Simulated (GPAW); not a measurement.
# SnSeS (P3m1) in GPAW: single point with PBE

Aim: the single point of SnSeS with PBE.

Everything below comes from runs of GPAW 26.7.0. Logs are shortened: lines on timing, memory, paths and dates and some standing lists are left out, and cuts for length are marked. The log counts tension as positive stress, the text compression.

## Step 1: Starting point

It takes space group P3m1 (No. 156, trigonal). The conventional cell has a = 3.760 Å, b = 3.760 Å, c = 6.364 Å, α = 90.00°, β = 90.00°, γ = 120.00°. Sn (site symmetry 3m) has 3 S at 2.61 Å and 3 Se at 2.69 Å as nearest neighbours. Se (site symmetry 3m) has 3 Sn at 2.69 Å as nearest neighbours. Around S (site symmetry 3m) lie 3 Sn at 2.61 Å.

The cell comes from a database or a generator and needn't be the stable form of this composition.

## Step 2: Single point, PBE

File run.py:

```python
from ase.io import read
from gpaw import PW
from gpaw.dft import DFT

atoms = read('SnSeS.cif')

dft = DFT(atoms,
          mode=PW(600),
          xc='PBE',
          kpts={'size': (8, 8, 4), 'gamma': True},
          occupations={'name': 'fermi-dirac', 'width': 0.05},
          nbands=24,
          convergence={'density': 1e-05, 'energy': 1e-05},
          maxiter=150,
          txt='gpaw.txt')
print(f'Energy: {dft.calculate_energy():.6f} eV')
print('Forces (eV/A):')
print(dft.calculate_forces().round(4))
print('Stress (eV/A^3):', dft.calculate_stress().round(6))
dft.write_gpw_file('gs.gpw')
```

File SnSeS.cif:

```cif
data_SnSeS
_cell_length_a 3.76020271
_cell_length_b 3.76020271
_cell_length_c 6.36402501
_cell_angle_alpha 90.00000000
_cell_angle_beta 90.00000000
_cell_angle_gamma 120.00000000
_space_group_name_H-M_alt 'P1'
_space_group_name_Hall 'P 1'
_space_group_IT_number 1
loop_
_space_group_symop_operation_xyz
'x,y,z'
loop_
_atom_site_label
_atom_site_type_symbol
_atom_site_symmetry_multiplicity
_atom_site_Wyckoff_symbol
_atom_site_fract_x
_atom_site_fract_y
_atom_site_fract_z
_atom_site_occupancy
Sn1 Sn 1 a 0.3333333333 0.6666666667 0.0076460600 1
Se1 Se 1 a 0.0000000000 0.0000000000 0.7577104000 1
S1 S 1 a 0.6666666667 0.3333333333 0.2346445400 1
```

Potentials or basis: GPAW PAW data sets (gpaw-data 1.2.1), pw.

Started as:

```console
> OMP_NUM_THREADS=1 python run.py
```

gpaw.txt:

```text
Diagonalizing LCAO Hamiltonian
Converting LCAO to pw mode

       Se

            S
        Sn

Atoms  # Å, Bohr magnetons
|   | symbol |         x |        y |        z |    initial magnetic moments |
|---|--------|-----------|----------|----------|-----------------------------|
| 0 |     Sn | -0.000000 | 2.170954 | 0.048660 | ( 0.0000,  0.0000,  0.0000) |
| 1 |     Se |  0.000000 | 0.000000 | 4.822088 | ( 0.0000,  0.0000,  0.0000) |
| 2 |      S |  1.880101 | 1.085477 | 1.493284 | ( 0.0000,  0.0000,  0.0000) |

Unit cell  # Å
| periodic |         x |        y |        z |  lengths |     angles |
|----------|-----------|----------|----------|----------|------------|
|      yes |  3.760203 | 0.000000 | 0.000000 | 3.760203 |  90.000000 |
|      yes | -1.880101 | 3.256431 | 0.000000 | 3.760203 |  90.000000 |
|      yes |  0.000000 | 0.000000 | 6.364025 | 6.364025 | 120.000000 |

Number of symmetries: 6
Symmetry operations  # r_c * U_cc + t_c -> r_c
|   | kind |            matrix            |
|---|------|------------------------------|
| 0 |  σ   |  1, 1, 0,  0,-1, 0,  0, 0, 1 |
| 1 |  E   |  1, 0, 0,  0, 1, 0,  0, 0, 1 |
| 2 |  C3  |  0, 1, 0, -1,-1, 0,  0, 0, 1 |
| 3 |  σ   |  0,-1, 0, -1, 0, 0,  0, 0, 1 |
| 4 |  σ   | -1, 0, 0,  1, 1, 0,  0, 0, 1 |
| 5 |  C3  | -1,-1, 0,  1, 0, 0,  0, 0, 1 |

BZ-sampling:
  Number of BZ points: 256
  Number of IBZ points: 35

  Monkhorst-Pack size: [8, 8, 4]
  Monkhorst-Pack shift: [0.0625, 0.0625, 0.125]

K-points  # in reciprocal-cell coordinates
|     |                                coordinates |     weight |
|-----|--------------------------------------------|------------|
|   0 | (  0.00000000,   0.00000000,   0.00000000) | 0.00390625 |
|   1 | (  0.00000000,   0.00000000,   0.25000000) | 0.00781250 |
|   2 | (  0.00000000,   0.00000000,   0.50000000) | 0.00390625 |
|   3 | (  0.12500000,   0.00000000,  -0.25000000) | 0.02343750 |
|   4 | (  0.12500000,   0.00000000,   0.00000000) | 0.02343750 |
|   5 | (  0.12500000,   0.00000000,   0.25000000) | 0.02343750 |
|   6 | (  0.12500000,   0.00000000,   0.50000000) | 0.02343750 |
|   7 | (  0.25000000,  -0.12500000,   0.00000000) | 0.02343750 |
|   8 | (  0.25000000,  -0.12500000,   0.25000000) | 0.04687500 |
|   9 | (  0.25000000,  -0.12500000,   0.50000000) | 0.02343750 |
| ... |                                            |            |
|  34 | (  0.50000000,   0.50000000,   0.50000000) | 0.01171875 |

Plane wave coefficients: 2623
Cutoff: 600.0 eV

Spin-components: 1 (collinear spins)
Bands:           24
Projectors:      16
Spin-degeneracy: 2
Datatype:        complex128

Density:
  Valence electrons: 26.0
  Components: 1
  Grid points: [24 24 36]
  Charge: 0.0  # |e|

Potential:
  Grid points: [24 24 36]

species:
  Sn:
    name:    Tin
    Z:       50.0
    valence: 14
    core:    36
    charge:  0.0  # [|e|]
    compensation charges:
      type: gauss
      rc: 0.38  # [Å]
      lmax: 2
    cutoffs:
      filter: 2.23  # [Å]
      core: 2.35  # [Å]
    projectors
    | kind |    occ | energy [eV] | rcut [Å] |
    |------|--------|-------------|----------|
    |   5s |  2.000 |     -10.538 |    1.201 |
    |   5p |  2.000 |      -3.696 |    1.270 |
    |   4d | 10.000 |     -25.845 |    1.185 |
    |    s |        |      16.674 |    1.201 |
    |    p |        |      23.515 |    1.270 |
    |    d |        |       1.367 |    1.185 |

    Using partial waves for Sn as LCAO basis

  Se:
    name:    Selenium
    Z:       34.0
    valence: 6
    core:    28
    charge:  0.0  # [|e|]
    compensation charges:
      type: gauss
      rc: 0.27  # [Å]
      lmax: 2
    cutoffs:
      filter: 1.77  # [Å]
      core: 2.67  # [Å]
    projectors
    | kind |    occ | energy [eV] | rcut [Å] |
    |------|--------|-------------|----------|
    |   4s |  2.000 |     -17.277 |    0.847 |
    |   4p |  4.000 |      -6.512 |    1.005 |
    |    s |        |       9.935 |    0.847 |
    |    p |        |      20.699 |    1.005 |
    |    d |        |       0.000 |    0.847 |

    Using partial waves for Se as LCAO basis

  S:
    name:    Sulfur
    Z:       16.0
    valence: 6
    core:    10
    charge:  0.0  # [|e|]
    compensation charges:
      type: gauss
      rc: 0.24  # [Å]
      lmax: 2
    cutoffs:
      filter: 1.77  # [Å]
      core: 1.66  # [Å]
    projectors
    | kind |    occ | energy [eV] | rcut [Å] |
    |------|--------|-------------|----------|
    |   3s |  2.000 |     -17.254 |    0.974 |
    |   3p |  4.000 |      -7.008 |    0.979 |
    |    s |        |       9.957 |    0.974 |
    |    p |        |      20.203 |    0.979 |
    |    d |        |       0.000 |    0.900 |

    Using partial waves for S as LCAO basis

Reference energy: -244971.845335  # eV

eigensolver:
  PPCG
  Converge bands: occupied
  niter=2

density mixing:
  MSR1-Mixer
  Pratt-step length: 0.05
  Maximum mixing coefficient: 0.75
  Old densities: 10
  SVD Regularization: 0.005
  Good broyden scale: 1.0
  Trust region scale: 1.0
  Backstep threshold: 4.0
  History deletion threshold: 6.0
  Fourier metric: weight=20.0, sigma=0.015

occupation numbers:
  Fermi-Dirac:
    width: 0.0500  # eV

poisson solver:
  ecut: 4800.0  # eV

xc functional:
  name: PBE with 2 nearest neighbor stencil

convergence criteria:
- Maximum integral of absolute [dens]ity change: 1e-05 electrons / valence electron
- Maximum [total energy] change in last 3 cyles: 1e-05 eV / valence electron
- Maximum integral of absolute [eigenst]ate change: 4e-08 eV^2 / valence electron
maximum number of iterations: 150

SCF iterations
|iter     | |      energy | eigst |  dens |
|---------|-|-------------|-------|-------|
|iter:   1| |  -13.045456 | +0.07 |       |
|iter:   2| |  -12.968550 | -1.93 | -1.18 |
|iter:   3| |  -12.710484 | -1.79 | -1.22 |
|iter:   4| |  -12.696338 | -2.61 | -1.68 |
|iter:   5| |  -12.696577 | -3.93 | -2.11 |
|iter:   6| |  -12.696198 | -4.13 | -2.41 |
|iter:   7| |  -12.696090 | -5.13 | -2.99 |
|iter:   8| |  -12.696098c| -6.16 | -3.42 |
|iter:   9| |  -12.696099c| -7.22 | -4.01 |
|iter:  10| |  -12.696099c| -7.70c| -4.61 |
|iter:  11| |  -12.696099c| -8.32c| -5.49c|
SCF steps: 11
Energy contributions relative to reference atoms: (reference = -244971.845335)

Energy contributions:
  Kinetic:          22.413325
  Coulomb:         -20.735700
  Zero:              0.015631
  External:          0.000000
  Xc:              -14.389353
  Entropy:          -0.000004
  Spinorbit:         0.000000
  ----------------------------
  Free energy:     -12.696101
  Extrapolated:    -12.696099

Forces  # eV/Ang
|        x |       y |        z |
|----------|---------|----------|
| -0.00000 | 0.00000 |  0.02366 |  # Sn   0
|  0.00000 | 0.00000 | -0.23016 |  # Se   1
|  0.00000 | 0.00000 |  0.20658 |  # S    2

Stress tensor  # eV/Ang^3
|         x |         y |         z |
|-----------|-----------|-----------|
| -0.010173 |  0.000000 |  0.000000 |
|  0.000000 | -0.010173 |  0.000000 |
|  0.000000 |  0.000000 | -0.012245 |

Writing to gs.gpw (mode='')

  __  _  _
 | _ |_)|_||  |
 |__||  | ||/\| - 26.7.0

Input parameters:
  mode=PW(ecut=600.0),
  convergence={'density': 1e-05, 'energy': 1e-05},
  kpts=MonkhorstPack(size=(8, 8, 4), gamma=True),
  maxiter=150,
  nbands=24,
  occupations=Occupations(name='fermi-dirac', width=0.05),
  xc=XC(name='PBE')
# Writing to gs.gpw (mode='')
```

Run time: 48 s. Hardware: 1 thread of Arm Neoverse V1, shared host; peak memory 0.21 GiB.

Results:

| Item | Value |
| --- | --- |
| Free energy | -12.6961 eV |
| Pressure | 1.7 GPa |
| Largest force | 0.230 eV/Å |
| Band gap on the k mesh | 1.01 eV, indirect (least direct gap 1.41 eV) |

Forces in eV/Å, atoms in the order of the input:
```
Sn   0.000  0.000  0.024
Se   0.000  0.000 -0.230
S    0.000  0.000  0.207
```

Levels at points of the mesh, in eV from the valence-band top:
```csv
k point,band 9,band 10,band 11,band 12,band 13,band 14,band 15,band 16,band 17,band 18
"(0.00, 0.00, 0.00)",-0.94,-0.94,-0.32,-0.04,-0.04,1.36,3.31,4.90,4.90,8.06
"(0.00, 0.00, 0.50)",-1.76,-0.95,-0.95,0.00,0.00,2.36,3.33,4.75,4.75,8.46
"(0.50, 0.50, 0.00)",-4.37,-2.60,-2.53,-0.94,-0.32,1.23,4.10,5.78,5.83,6.93
"(0.50, 0.50, 0.50)",-4.63,-2.45,-2.01,-0.73,-0.52,1.01,4.41,5.19,6.00,6.36
```

Caveat: spin-orbit coupling is left out, which moves the levels of the heavy elements; this functional lacks dispersion, which binds the layers, so the pressure and a relaxed spacing across them are unreliable. A k mesh can miss the band edges.

## Step 3: For comparison

An earlier run on the cell as given: functional PBE; potentials or basis GPAW PAW data sets (gpaw-data 1.2.1); cutoff 600 eV; basis pw; k mesh 8 × 8 × 4; occupations fermi-dirac, width 0.05 eV; no spin polarisation.

- Pressure: 1.7 GPa
- Largest force: 0.230 eV/Å
- Band gap on the k mesh: 1.01 eV, indirect (least direct gap 1.41 eV)
